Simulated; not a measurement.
## RbCl: the gap against volume

RbCl, Pm-3m, a = 3.934 Å. This isn't the usual stable structure of the compound. The program: r2SCAN, PAW, 500 eV, Γ-centred 6×6×6 mesh on 2 atoms, Gaussian smearing 0.02 eV; no spin polarisation. Symmetry fixes shape and atoms, so the cell is only scaled; x = ln(V/V0) with V0 = 30.449 Å³/atom. The gap is read at the mesh points alone.

| x | gap y (eV) |
| --- | --- |
| -0.0619 | 6.075 |
| -0.0305 | 5.908 |
| 0.0000 | ? |
| 0.0296 | 5.612 |
| 0.0583 | 5.481 |

Fit a straight line to the other rows, give the volume deformation potential of the gap and its pressure coefficient, and predict the missing gap. B0 = 20.6 GPa.

Means x = -0.001125, y = 5.7690; Σ(Δx)² = 0.009032, ΣΔxΔy = -0.04462; the slope is their ratio. y = 5.7634 − 4.9401 x. The slope is the deformation potential a = dE_g/d ln V = -4.94 eV, and dE_g/dP = −a/B0 = 240 meV/GPa. At x = 0.0000 the fit asked for gives 5.763 eV. The run gave 5.754 eV, so the fit is 0.009 eV too high, within twice the rms miss on the fitted rows (0.006 eV).

Semilocal functionals give gaps under the measured ones; changes of the gap mostly carry over better.

Cost: 5 runs of about 0.32 core-minutes in all, on Arm Neoverse V2 (shared hosts).